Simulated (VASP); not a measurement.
The system is Mg3Sb2.

```
Sb Mg
1.0
     4.58200    0.00000    0.00000
    -2.29100    3.96813    0.00000
     0.00000    0.00000    7.24400
Sb Mg
2 3
Direct
  0.66667 0.33333 0.76500
  0.33333 0.66667 0.23500
  0.00000 0.00000 0.00000
  0.66667 0.33333 0.37000
  0.33333 0.66667 0.63000
```

* Program: VASP 6.6.1
* Task: relaxation of cell and atoms
* Functional: PW91
* Potentials or basis: VASP PAW PBE potentials, release 64 (Sb, Mg)
* Cutoff: 600 eV
* k mesh: 7 × 7 × 4
* Occupations: fermi-dirac, width 0.05 eV
* Spin: no spin polarisation

At the start: pressure 1.0 GPa; volume 26.34 Å³/atom.

Q: Where does the relaxation end?

A: Over 8 steps the energy falls by 7.4 meV/atom and the volume is 26.62 Å³/atom (+1.1 %); space group P-3m1 (No. 164, to 0.05 Å).

The path:
```tsv
step	energy change (eV)	largest force (eV/Å)	pressure (GPa)	volume (Å³)
1	0.0000	0.4784	0.96	131.71
2	-0.0257	0.2291	-0.24	134.75
3	-0.0264	0.1848	-0.46	135.36
4	-0.0329	0.1202	-0.23	134.34
5	-0.0359	0.0321	0.13	132.97
6	-0.0371	0.0096	0.01	133.19
7	-0.0371	0.0155	-0.03	133.26
8	-0.0372	0.0048	0.02	133.12
```

Final structure:
```
CELL_PARAMETERS angstrom
4.59712 0.00000 0.00000
-2.29856 3.98122 0.00000
0.00000 0.00000 7.27355
ATOMIC_POSITIONS crystal
Sb 0.66667 0.33333 0.77418
Sb 0.33333 0.66667 0.22582
Mg 0.00000 0.00000 0.00000
Mg 0.66667 0.33333 0.36761
Mg 0.33333 0.66667 0.63239
```

Caveat: the PAW data sets were made with another functional, which shifts forces and pressure a little.

Cost: the PW91 cell relaxation behind this (5 atoms in its input) took 5.8 min on one MPI rank of Intel Xeon Platinum 8375C (Ice Lake). Launch command: `mpirun -np 1 vasp_std > vasp.out`. The host was shared with other jobs.
